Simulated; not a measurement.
# NiHO2 (P1): convergence with k mesh

Aim: find how far k mesh must go before the results for NiHO2 settle, at r2SCAN. This setting moves, with any that are tied to it; all else stays.

Everything below comes from runs of the program. Logs are shortened: lines on timing, memory, paths and dates and some standing lists are left out, and cuts for length are marked.

## 1. The cell of the first run

The typed cell holds 4 atoms: a = 2.979 Å, b = 2.979 Å, c = 4.579 Å, α = 90.00°, β = 90.00°, γ = 120.00°.

The cell comes from a database or a generator and needn't be the stable form of this composition.

The cell isn't the ideal one: atoms moved at random, drawn with an rms of 0.05 Å.

## 2. With k mesh 3 × 3 × 2

Input file input.yaml:

```yaml
crystal:
  lattice:
    - [2.9785592401, 0.0, 0.0]
    - [-1.4892796201, 2.5795079686, 0.0]
    - [0.0, 0.0, 4.5792495831]
  atoms:
    - { symbol: Ni, position: [0.334227, 0.670069, 0.008545], spin: 1.0 }
    - { symbol: O, position: [0.651949, 0.329136, 0.233692] }
    - { symbol: O, position: [-0.010124, 0.003355, 0.796325] }
    - { symbol: H, position: [0.67819, 0.335036, 0.446222] }
hamiltonian:
  xc: r2scan
  pseudopotentials: { kind: nc, source: spms }
magnetization:
  spin_polarized: true
kpoints:
  mp_grid: { grid: [3, 3, 2] }
scf:
  occupations: { method: methfessel_paxton, width: 0.1 }
output:
  forces: true
  stress: true
  eigenvalues: true
```

Potentials or basis: SPMS NC.

Launch:

```console
$ dft run input.yaml --threads 2 --pin off --max-ram 5632MiB --backend cpu --events-out ev --progress --plain --runs-dir out
```

Standard output:

```text
Warning: hamiltonian.xc reads the kinetic-energy density τ on the library's norm-conserving files, and those of Ni, O, H were made for PBE. This build holds files of Ni, O, H that were made for r²SCAN, which a deck under this functional can read where it names no table (hamiltonian.pseudopotentials.accuracy or source), types no xc_functional and has no exact exchange, max_exx_coeff or level of output.embedding that keeps them out. To compare such runs, type hamiltonian.pseudopotentials: {kind: paw, frozen_core: stored} on both or, where PAW refuses one, {kind: nc, accuracy: standard}
Warning: RAYON_NUM_THREADS=2 ignored (pool sized by the plan → 2); use --threads N
Engine: dft, x86_64-unknown-linux-gnu
Pseudopotentials: kind: nc
Pseudopotential: Ni, nc, valence charge 18, recommended cutoff 925.187132363592 eV (normal), Ni.nc.paw
Pseudopotential: O, nc, valence charge 6, recommended cutoff 1034.032677347544 eV (normal), O.nc.paw
Pseudopotential: H, nc, valence charge 1, recommended cutoff 816.3415873796399 eV (normal), H.nc.paw
Functional definition: r2SCAN
  parameter k0 = 0.174
  parameter k1 = 0.065
  parameter a1 = 4.9479
  exchange = r2scan_x(k0 = k0, k1 = k1, a1 = a1)
  correlation = r2scan_c
Crystal: 4 atoms, lattice volume = 35.183 Å³
Basis set: ecut = 1034.032677347544 eV, 2659 PW (Γ), exchange–correlation on 128×128×200 points (64 copies of the dense FFT grid, shifted against one another)
Bands: 20, of which v1, the nominal top of the filled ones, is band 16 counted from 1 (15 counted from 0)
Symmetry: 1 space group operations
Space group: P1 (ITA 1), of the structure as read, at distance tolerance 3.3e-5 Å
Magnetic group: BNS 1.1 (UNI 1), of the structure as read, at distance tolerance 3.3e-5 Å
k-points: 10 of 18 (time reversal used)
Non-local potential: Ni, projectors of the file, l = 0: 2, l = 1: 2, l = 2: 2
Non-local potential: O, projectors of the file, l = 0: 2, l = 1: 2, l = 2: 1
Non-local potential: H, projectors of the file, l = 0: 2, l = 1: 1
Initial density: superposition of atomic densities (chi_scale 0.1, normalization cell, long waves kept (reshape's long-wave potential 0.18 eV rms))
Starting moments: Σ|m| = 1 μB on 1 of 4 sites
Initial wavefunctions: pseudopotential atomic-orbital guess
Functional: x = r2scan, c = r2scan; τ floored in thin density (d = 2e-4 eV/Å³)
SCF iter   1: F=—  HF=-5195.507608 eV  |F-HF|=—  |Δ(HF+E_count)|=         —  Δρ=2.27e-1 (↑1.25e-1 ↓2.27e-1)  dr2=4.55e1  dr2_τ=1.84e1  dr2_m=1.04e0  M=0.598 μB ∫|m|=0.618 μB  β_m=0.30  ethr=3.10e-3  ⟨swp⟩=8.6  Hψ=2541  notcnv=0
preconditioner: auto → none  [insulator: Δε(μ)=0.084 eV  Ē_g=15.062 eV  σ=0.100 eV  W_gap=0.63  n_scr=8 (ndim 8)  ℏωp=30.0 eV  f_vac=0.017  D(μ)=5.26/eV (n_scr^D=96)  ε∞_Penn≈5.0]
SCF iter   2: F=—  HF=-5193.924224 eV  |F-HF|=—  |Δ(HF+E_count)|=    1.58e0  S|Δr|=    0.00e0  Δρ=1.83e-1 (↑1.31e-1 ↓1.83e-1)  dr2=2.50e1  dr2_τ=4.05e1  dr2_m=5.20e-1  M=1.000 μB ∫|m|=1.008 μB  β_m=1.00  ethr=3.10e-3  ⟨swp⟩=5.2  Hψ=1275  notcnv=0  defer=4  κ⁻¹=1.0e0(r=1)
SCF iter   3: F=—  HF=-5189.219186 eV  |F-HF|=—  |Δ(HF+E_count)|=    4.71e0  S|Δr|=    0.00e0  Δρ=7.44e-2 (↑6.30e-2 ↓7.44e-2)  dr2=2.69e0  dr2_τ=2.95e0  dr2_m=2.49e-2  M=1.000 μB ∫|m|=1.095 μB  β_m=1.00  ethr=3.10e-3  ⟨swp⟩=3.8  Hψ=1012  notcnv=0  defer=7  κ⁻¹=2.6e-3(r=2)
SCF iter   4: F=—  HF=-5189.217846 eV  |F-HF|=—  |Δ(HF+E_count)|=   1.34e-3  S|Δr|=    0.00e0  Δρ=4.78e-2 (↑4.78e-2 ↓4.38e-2)  dr2=2.71e0  dr2_τ=2.17e0  dr2_m=1.86e-2  M=1.000 μB ∫|m|=1.149 μB  β_m=0.30  ethr=3.10e-3  ⟨swp⟩=3.2  Hψ=931  notcnv=0  defer=11  κ⁻¹=1.7e-3(r=3)
SCF iter   5: F=—  HF=-5188.936661 eV  |F-HF|=—  |Δ(HF+E_count)|=   2.81e-1  S|Δr|=    0.00e0  Δρ=2.75e-2 (↑2.56e-2 ↓2.75e-2)  dr2=1.55e-1  dr2_τ=3.63e-1  dr2_m=5.18e-3  M=1.000 μB ∫|m|=1.153 μB  β_m=1.00  ethr=3.10e-3  ⟨swp⟩=2.1  Hψ=640  notcnv=0  defer=12  κ⁻¹=2.1e-4(r=4)
SCF iter   6: F=—  HF=-5188.980841 eV  |F-HF|=—  |Δ(HF+E_count)|=   4.42e-2  S|Δr|=    0.00e0  Δρ=1.99e-2 (↑1.42e-2 ↓1.99e-2)  dr2=3.36e-1  dr2_τ=1.37e-1  dr2_m=5.47e-3  M=1.000 μB ∫|m|=1.196 μB  β_m=1.00  ethr=5.01e-4  ⟨swp⟩=3.2  Hψ=714  notcnv=0  defer=12  κ⁻¹=1.5e-5(r=5)
SCF iter   7: F=—  HF=-5188.942181 eV  |F-HF|=—  |Δ(HF+E_count)|=   3.87e-2  S|Δr|=    0.00e0  Δρ=5.34e-3 (↑2.64e-3 ↓5.34e-3)  dr2=7.18e-3  dr2_τ=4.78e-2  dr2_m=2.27e-3  M=1.000 μB ∫|m|=1.228 μB  β_m=1.00  ethr=5.01e-4  ⟨swp⟩=2.1  Hψ=639  notcnv=0  defer=12  κ⁻¹=2.0e-6(r=6)
SCF iter   8: F=—  HF=-5188.942475 eV  |F-HF|=—  |Δ(HF+E_count)|=   2.94e-4  S|Δr|=    0.00e0  Δρ=2.15e-3 (↑2.15e-3 ↓1.46e-3)  dr2=8.82e-4  dr2_τ=4.28e-3  dr2_m=8.03e-4  M=1.000 μB ∫|m|=1.248 μB  β_m=1.20  ethr=2.31e-5  ⟨swp⟩=2.5  Hψ=701  notcnv=0  defer=12
Mixer restart at iter 8: flushing history
spin-set hold released at iteration 8 (site moments contracting): the magnetisation degrees of freedom join the quasi-Newton model from the next iteration; the mixer history was flushed
SCF iter   9: F=—  HF=-5188.943173 eV  |F-HF|=—  |Δ(HF+E_count)|=   6.98e-4  S|Δr|=    0.00e0  Δρ=1.90e-3 (↑4.36e-4 ↓1.90e-3)  dr2=1.03e-3  dr2_τ=1.25e-3  dr2_m=2.25e-4  M=1.000 μB ∫|m|=1.263 μB  β_m=1.20  ethr=2.84e-6  ⟨swp⟩=2.6  Hψ=738  notcnv=0  defer=12  κ⁻¹=1.0e0(r=1)
SCF iter  10: F=—  HF=-5188.943186 eV  |F-HF|=—  |Δ(HF+E_count)|=   1.34e-5  S|Δr|=    0.00e0  Δρ=8.11e-4 (↑7.62e-4 ↓8.11e-4)  dr2=1.22e-4  dr2_τ=2.80e-4  dr2_m=1.12e-4  M=1.000 μB ∫|m|=1.268 μB  β_m=1.20  ethr=2.84e-6  ⟨swp⟩=1.6  Hψ=473  notcnv=0  defer=12  κ⁻¹=2.5e-2(r=2)
SCF iter  11: F=—  HF=-5188.943306 eV  |F-HF|=—  |Δ(HF+E_count)|=   1.20e-4  S|Δr|=    0.00e0  Δρ=4.29e-4 (↑3.21e-4 ↓4.29e-4)  dr2=6.60e-5  dr2_τ=3.02e-5  dr2_m=1.89e-6  M=1.000 μB ∫|m|=1.278 μB  β_m=1.20  ethr=3.94e-7  ⟨swp⟩=2.0  Hψ=698  notcnv=0  defer=12  κ⁻¹=1.6e-2(r=3)
SCF iter  12: F=—  HF=-5188.943304 eV  |F-HF|=—  |Δ(HF+E_count)|=   2.08e-6  S|Δr|=    0.00e0  Δρ=2.00e-4 (↑2.00e-4 ↓1.93e-4)  dr2=8.76e-6  dr2_τ=2.56e-6  dr2_m=1.99e-7  M=1.000 μB ∫|m|=1.280 μB  β_m=1.20  ethr=2.13e-7  ⟨swp⟩=1.6  Hψ=493  notcnv=0  defer=12  κ⁻¹=5.7e-4(r=4)
SCF iter  13: F=—  HF=-5188.943305 eV  |F-HF|=—  |Δ(HF+E_count)|=   2.84e-7  S|Δr|=    0.00e0  Δρ=1.03e-4 (↑9.61e-5 ↓1.03e-4)  dr2=2.11e-6  dr2_τ=1.04e-6  dr2_m=2.93e-8  M=1.000 μB ∫|m|=1.280 μB  β_m=1.20  ethr=2.83e-8  ⟨swp⟩=1.8  Hψ=477  notcnv=0  defer=12  κ⁻¹=2.0e-4(r=5)
SCF iter  14: F=—  HF=-5188.943305 eV  |F-HF|=—  |Δ(HF+E_count)|=   5.79e-7  S|Δr|=    0.00e0  Δρ=2.84e-5 (↑2.84e-5 ↓2.75e-5)  dr2=1.73e-7  dr2_τ=4.13e-8  dr2_m=4.32e-9  M=1.000 μB ∫|m|=1.280 μB  β_m=1.20  ethr=6.80e-9  ⟨swp⟩=2.5  Hψ=692  notcnv=0  defer=12  κ⁻¹=1.4e-5(r=6)
SCF iter  15: F=-5188.943305 eV  HF=-5188.943305 eV  |F-HF|=4.65e-9  |Δ(HF+E_count)|=   4.19e-8  S|Δr|=    0.00e0  Δρ=1.43e-5 (↑1.18e-5 ↓1.43e-5)  dr2=3.39e-8  dr2_τ=1.11e-8  dr2_m=1.71e-9  M=1.000 μB ∫|m|=1.280 μB  ethr=3.23e-10  ⟨swp⟩=12.6  Hψ=2376  notcnv=0
SCF 1 converged in 15 iterations: F = -5188.943305 eV  dr2 = 3.39e-8
this state was not tested for a lower state beside it, because cold or Methfessel-Paxton smearing, or corrected tetrahedra, fill the levels in a way that the test cannot read (fill_not_monotonic; see scf.lower_state_search)
SCF converged after 15 iterations
Magnetization: 1.0000 μB (16.0000 up, 15.0000 down)
Absolute magnetization: 1.2802 μB (∫|ρ↑−ρ↓|)
Spin contamination: 0.0942 ħ² per cell (⟨S²⟩ above its minimum at these occupations)
Per-site moments (μB) at R_I (Å): [(1.0162004184667988, 0.8046403111161401), (0.014036691625392207, 0.4025241057171442), (-0.07758567364932523, 0.8046403111161401), (0.004339357435608663, 0.4025241057171442)]
Free energy (F): -5188.943305 eV
Harris-Foulkes:  -5188.943305 eV  (|F-HF|=4.65e-9)
Internal energy: -5188.944638 eV  (E = F + TS)
E sigma→0 (E₀):  -5188.943638 eV
Entropy (-TS):   0.001333 eV (0.333 meV/atom)
Fermi energy:    7.770065 eV
Step filling:    the computed levels leave a gap of 0.2207 eV = 2.2 smearing widths at the electron count; against every level under it full and every level over it empty, smearing changes F+E_penalty+E_count by +0.527 meV and its σ→0 estimate by +0.194 meV
--- Per-component energies (eV) ---
  E_band       = -523.586186
  E_kinetic    = 2359.987495
  E_local      = -5542.513379  (includes V_loc(G=0)·N_el)
  E_nonlocal   = -433.070400
  E_hartree    = 1977.993053
  E_xc         = -767.320407
  E_vxc        = -934.530593  (∫ρ·V_xc dr)
  E_vtau       = 70.555422  (kinetic-family band-sum trace: ∫τ·v_τ [+ j·A + Jᵃ·Aᵃ] dr)
  E_ewald      = -2784.021000
  E_smearing   = 0.001333  (= −TS)
  E_closure    = -0.000000  (closes the sum)
  Σ components = -5188.943305   (vs F -5188.943305, Δ=0.00e0)
--- Forces (eV/Å), atoms counted from 1 ---
  atom   1  Ni    -0.53750932    -0.14971689     0.03185784
  atom   2  O      0.44329380     0.15833934    -0.79750556
  atom   3  O      0.20059099     0.03223359     0.79831097
  atom   4  H     -0.10636228    -0.04086166    -0.03255851
  max |Σ_I F_I| component: 1.05e-4 eV/Å
--- Stress (GPa, compression-positive) ---
      -12.290104      -0.884324      -0.291758
       -0.884324     -12.229626       0.153919
       -0.291758       0.153919      -8.828739
  P = ⅓ Tr σ = -11.1162 GPa (-111.162 kbar)
--- Band table (eV; the first three rows and the last of 20) ---
  k-point 0 ↑: bands = ["-101.1451", "-59.7517", "-59.7410", "-59.5785", "-14.0952", "-11.3725", "-0.9774", "2.1399", "2.1784", "4.7284", "5.2068", "5.2413", "5.8440", "5.9030", "6.7259", "8.3900", "8.4343", "12.2682", "16.6428", "20.3740"]
  k-point 1 ↑: bands = ["-101.1451", "-59.7517", "-59.7410", "-59.5785", "-13.9600", "-11.6250", "-0.2606", "2.1635", "2.2103", "3.6797", "5.1950", "5.2354", "5.7440", "5.8062", "6.5353", "8.4850", "8.5232", "14.8555", "15.5671", "19.3458"]
  k-point 2 ↑: bands = ["-101.1440", "-59.7650", "-59.7468", "-59.5763", "-13.6089", "-11.1532", "-0.3798", "2.0405", "2.5375", "2.8839", "4.3420", "4.5893", "5.7725", "5.9962", "6.0781", "7.4471", "8.2687", "15.5750", "18.8752", "20.5510"]
  k-point 9 ↓: bands = ["-99.7900", "-57.9723", "-57.9399", "-57.8589", "-13.5290", "-11.3669", "-0.3000", "1.9790", "3.4980", "3.7013", "4.5612", "5.0365", "6.4721", "6.6630", "7.0319", "9.2062", "9.8346", "16.2815", "18.0470", "20.1210"]
```

Run time: 7.3 s. Hardware: 2 threads of Intel Xeon 6975P-C (Granite Rapids), shared host; peak memory 0.53 GiB.

What came out:

```yaml
Free_energy: -5188.9433 eV
Pressure: -11.1 GPa
Largest_force: 0.926 eV/Å
Band_gap_on_the_k_mesh: none (metal or under the smearing width)
Net_moment: 1.00 μB per cell
Absolute_moment: 1.28 μB per cell
Site_moments: Ni +1.02; O +0.01, -0.08; H +0.00 μB
```

## 3. With k mesh 4 × 4 × 2

Edit input.yaml of step 2 so:

```diff
@@ -16,3 +16,3 @@
 kpoints:
-  mp_grid: { grid: [3, 3, 2] }
+  mp_grid: { grid: [4, 4, 2] }
 scf:
```

Potentials or basis: SPMS NC.

Launch:

```console
$ dft run input.yaml --threads 2 --pin off --max-ram 5632MiB --backend cpu --events-out ev --progress --plain --runs-dir out
```

Wall time 9.3 s (2 threads of Intel Xeon 6975P-C (Granite Rapids), shared host); peak memory 0.55 GiB.

Results:

- Free energy: -5188.8432 eV
- Pressure: -10.7 GPa
- Largest force: 0.810 eV/Å
- Band gap on the k mesh: none (metal or under the smearing width)
- Net moment: 1.00 μB per cell
- Absolute moment: 1.22 μB per cell
- Site moments: Ni +0.99; O +0.02, -0.07; H +0.00 μB

## 4. With k mesh 5 × 5 × 3

Edit input.yaml of step 3 so:

```diff
@@ -16,3 +16,3 @@
 kpoints:
-  mp_grid: { grid: [4, 4, 2] }
+  mp_grid: { grid: [5, 5, 3] }
 scf:
```

Launch:

```console
$ dft run input.yaml --threads 2 --pin off --max-ram 5632MiB --backend cpu --events-out ev --progress --plain --runs-dir out
```

It took 15 s on 2 threads of Intel Xeon 6975P-C (Granite Rapids), shared host; peak memory 0.6 GiB.

Results:

```
Free energy            : -5188.8208 eV
Pressure               : -10.7 GPa
Largest force          : 0.822 eV/Å
Band gap on the k mesh : none (metal or under the smearing width)
Net moment             : 1.00 μB per cell
Absolute moment        : 1.20 μB per cell
Site moments           : Ni +0.98; O +0.02, -0.06; H +0.00 μB
```

## 5. With k mesh 6 × 6 × 4

Edit input.yaml of step 4 so:

```diff
@@ -16,3 +16,3 @@
 kpoints:
-  mp_grid: { grid: [5, 5, 3] }
+  mp_grid: { grid: [6, 6, 4] }
 scf:
```

Launch:

```console
$ dft run input.yaml --threads 2 --pin off --max-ram 5632MiB --backend cpu --events-out ev --progress --plain --runs-dir out
```

It took 27 s on 2 threads of Intel Xeon 6975P-C (Granite Rapids), shared host; peak memory 0.72 GiB.

Results:

```
Free energy            : -5188.8181 eV
Pressure               : -10.7 GPa
Largest force          : 0.866 eV/Å
Band gap on the k mesh : none (metal or under the smearing width)
Net moment             : 1.00 μB per cell
Absolute moment        : 1.21 μB per cell
Site moments           : Ni +0.98; O +0.02, -0.05; H +0.00 μB
```

## 6. With k mesh 7 × 7 × 4

Edit input.yaml of step 5 so:

```diff
@@ -16,3 +16,3 @@
 kpoints:
-  mp_grid: { grid: [6, 6, 4] }
+  mp_grid: { grid: [7, 7, 4] }
 scf:
```

Potentials or basis: SPMS NC.

Launch:

```console
$ dft run input.yaml --threads 2 --pin off --max-ram 5632MiB --backend cpu --events-out ev --progress --plain --runs-dir out
```

Run time: 31 s. Hardware: 2 threads of Intel Xeon 6975P-C (Granite Rapids), shared host; peak memory 0.8 GiB.

Results (log left out):

```yaml
Free_energy: -5188.8274 eV
Pressure: -10.7 GPa
Largest_force: 0.912 eV/Å
Band_gap_on_the_k_mesh: none (metal or under the smearing width)
Net_moment: 1.00 μB per cell
Absolute_moment: 1.23 μB per cell
Site_moments: Ni +0.98; O +0.02, -0.06; H +0.00 μB
```

## 7. With k mesh 9 × 9 × 5

Edit input.yaml of step 6 so:

```diff
@@ -16,3 +16,3 @@
 kpoints:
-  mp_grid: { grid: [7, 7, 4] }
+  mp_grid: { grid: [9, 9, 5] }
 scf:
```

Launch:

```console
$ dft run input.yaml --threads 2 --pin off --max-ram 5632MiB --backend cpu --events-out ev --progress --plain --runs-dir out
```

Run time: 57 s. Hardware: 2 threads of Intel Xeon 6975P-C (Granite Rapids), shared host; peak memory 1.1 GiB.

It converged, with:

```yaml
Free_energy: -5188.8363 eV
Pressure: -10.7 GPa
Largest_force: 0.876 eV/Å
Band_gap_on_the_k_mesh: none (metal or under the smearing width)
Net_moment: 1.00 μB per cell
Absolute_moment: 1.23 μB per cell
Site_moments: Ni +0.99; O +0.02, -0.06; H +0.00 μB
```

## 8. With k mesh 12 × 12 × 7

Edit input.yaml of step 7 so:

```diff
@@ -16,3 +16,3 @@
 kpoints:
-  mp_grid: { grid: [9, 9, 5] }
+  mp_grid: { grid: [12, 12, 7] }
 scf:
```

Launch:

```console
$ dft run input.yaml --threads 2 --pin off --max-ram 5632MiB --backend cpu --events-out ev --progress --plain --runs-dir out
```

It took 2.3 min on 2 threads of Intel Xeon 6975P-C (Granite Rapids), shared host; peak memory 1.9 GiB.

It converged, with:

| Quantity | Value |
| --- | --- |
| Free energy | -5188.8325 eV |
| Pressure | -10.7 GPa |
| Largest force | 0.884 eV/Å |
| Band gap on the k mesh | none (metal or under the smearing width) |
| Net moment | 1.00 μB per cell |
| Absolute moment | 1.23 μB per cell |
| Site moments | Ni +0.98; O +0.02, -0.06; H +0.00 μB |

## 9. With k mesh 14 × 14 × 8

Edit input.yaml of step 8 so:

```diff
@@ -16,3 +16,3 @@
 kpoints:
-  mp_grid: { grid: [12, 12, 7] }
+  mp_grid: { grid: [14, 14, 8] }
 scf:
```

Potentials or basis: SPMS NC.

Launch:

```console
$ dft run input.yaml --threads 2 --pin off --max-ram 5632MiB --backend cpu --events-out ev --progress --plain --runs-dir out
```

Run time: 3.5 min. Hardware: 2 threads of Intel Xeon 6975P-C (Granite Rapids), shared host; peak memory 2.7 GiB.

Results (log left out):

```
Free energy            : -5188.8342 eV
Pressure               : -10.7 GPa
Largest force          : 0.887 eV/Å
Band gap on the k mesh : none (metal or under the smearing width)
Net moment             : 1.00 μB per cell
Absolute moment        : 1.23 μB per cell
Site moments           : Ni +0.98; O +0.02, -0.06; H +0.00 μB
```

## 10. With k mesh 17 × 17 × 10

Edit input.yaml of step 9 so:

```diff
@@ -16,3 +16,3 @@
 kpoints:
-  mp_grid: { grid: [14, 14, 8] }
+  mp_grid: { grid: [17, 17, 10] }
 scf:
```

Launch:

```console
$ dft run input.yaml --threads 2 --pin off --max-ram 5632MiB --backend cpu --events-out ev --progress --plain --runs-dir out
```

Run time: 6.5 min. Hardware: 2 threads of Intel Xeon 6975P-C (Granite Rapids), shared host; peak memory 4.4 GiB.

The run converged. Its results:

- Free energy: -5188.8333 eV
- Pressure: -10.7 GPa
- Largest force: 0.881 eV/Å
- Band gap on the k mesh: none (metal or under the smearing width)
- Net moment: 1.00 μB per cell
- Absolute moment: 1.23 μB per cell
- Site moments: Ni +0.98; O +0.02, -0.06; H +0.00 μB

## 11. Result

| k mesh | energy less the tightest run, at zero smearing (meV/atom) | pressure (GPa) | largest force (eV/Å) | absolute moment (μB) | SCF cycles | CPU time (s) | peak memory (GiB) |
| --- | --- | --- | --- | --- | --- | --- | --- |
| 3 × 3 × 2 | -27.57 | -11.12 | 0.926 | 1.28 | 15 | 13 | 0.53 |
| 4 × 4 × 2 | -2.28 | -10.74 | 0.810 | 1.22 | 15 | 17 | 0.55 |
| 5 × 5 × 3 | 3.25 | -10.66 | 0.822 | 1.20 | 15 | 29 | 0.6 |
| 6 × 6 × 4 | 3.78 | -10.66 | 0.866 | 1.21 | 15 | 51 | 0.72 |
| 7 × 7 × 4 | 1.47 | -10.70 | 0.912 | 1.23 | 14 | 59 | 0.8 |
| 9 × 9 × 5 | -0.75 | -10.71 | 0.876 | 1.23 | 14 | 110 | 1.1 |
| 12 × 12 × 7 | 0.20 | -10.70 | 0.884 | 1.23 | 14 | 260 | 1.9 |
| 14 × 14 × 8 | -0.28 | -10.71 | 0.887 | 1.23 | 14 | 410 | 2.7 |
| 17 × 17 × 10 | 0.00 | -10.70 | 0.881 | 1.23 | 14 | 750 | 4.4 |

Against the tightest run, the energy stays within 1 meV/atom from 9 × 9 × 5 on; the pressure stays within 0.1 GPa from 4 × 4 × 2 on; the absolute moment stays within 0.02 μB from 6 × 6 × 4 on. Not settled before the last step: the largest force (to 0.005 eV/Å). Meshes of other sizes hit other points, so gaps and Fermi surfaces needn't settle smoothly. The tightest run that finished is the yardstick and may itself not be fully converged.

Caveats: the meta-GGA runs on potentials made for a GGA; the magnetic or orbital state may not be the lowest; the potentials were made for another functional, which shifts forces and pressure; a cell with one magnetic atom can't hold antiferromagnetic order, which such compounds often take; semilocal functionals often make such compounds metallic where correlation or magnetic order opens a gap, which also shifts bond lengths.
